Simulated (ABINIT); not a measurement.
A run of ABINIT 10.8.3 (patched build):

Contents of run.abi:

```
ndtset 3

pp_dirpath "./"
pseudos "As.upf, Al.upf"

acell 4.0027900669 4.0027900669 4.0027900669 Angstrom
rprim
     0.0000000000     0.7071067812     0.7071067812
     0.7071067812     0.0000000000     0.7071067812
     0.7071067812     0.7071067812     0.0000000000
ntypat 2
znucl 33 13
natom 2
typat 1 2
xred
            3/4            3/4            3/4
            0.0            0.0            0.0

ecut 925.187132 eV

ngkpt 6 6 6
nshiftk 4
shiftk
     0.5000000000     0.5000000000     0.5000000000
     0.5000000000     0.0000000000     0.0000000000
     0.0000000000     0.5000000000     0.0000000000
     0.0000000000     0.0000000000     0.5000000000
istwfk *1

ixc 7

occopt 1

nstep 80
diemac 6.0

iomode 3
prteig 0
prtebands 0

nband1 9
tolvrs1 1.0e-12
prtden1 1
prtwf1 0
kptopt1 1

iscf2 -2
getden2 1
nband2 21
nbdbuf2 4
tolwfr2 1.0e-12
nstep2 120
prtden2 0
kptopt2 1

optdriver3 8
wfk_task3 "wfk_optics_fullbz"
getwfk3 2
nband3 17
kptopt3 1
prtevk3 1
inclvkb3 2
```

Contents of optic.abi:

```
&FILES
 ddkfile_1 = 'runo_DS3_1_EVK.nc',
 ddkfile_2 = 'runo_DS3_2_EVK.nc',
 ddkfile_3 = 'runo_DS3_3_EVK.nc',
 wfkfile = 'runo_DS3_WFK.nc'
/
&PARAMETERS
 broadening = 0.001837,
 domega = 0.002,
 maxomega = 0.8,
 scissor = 0.000000,
 tolerance = 0.002
/
&COMPUTATIONS
 num_lin_comp = 1,
 lin_comp = 11,
 num_nonlin_comp = 1,
 nonlin_comp = 123
/
```

Potentials or basis: PseudoDojo NC SR LDA v0.4.1 standard.

Command:

```bash
$ abinit run.abi > log 2>&1
$ optic optic.abi > optic.log 2>&1
```

Hardware: 1 thread of Intel(R) Xeon(R) Platinum 8488C (Sapphire Rapids), with other jobs on the host.

Question: How long does it take, and how much memory?

Answer: Run time: 100 s on 1 thread of Intel(R) Xeon(R) Platinum 8488C (Sapphire Rapids), on a shared host, peak memory 0.92 GiB. Counts: scf iterations 13, mpi ranks 1, k points 28, bands 9, plane waves 2908.
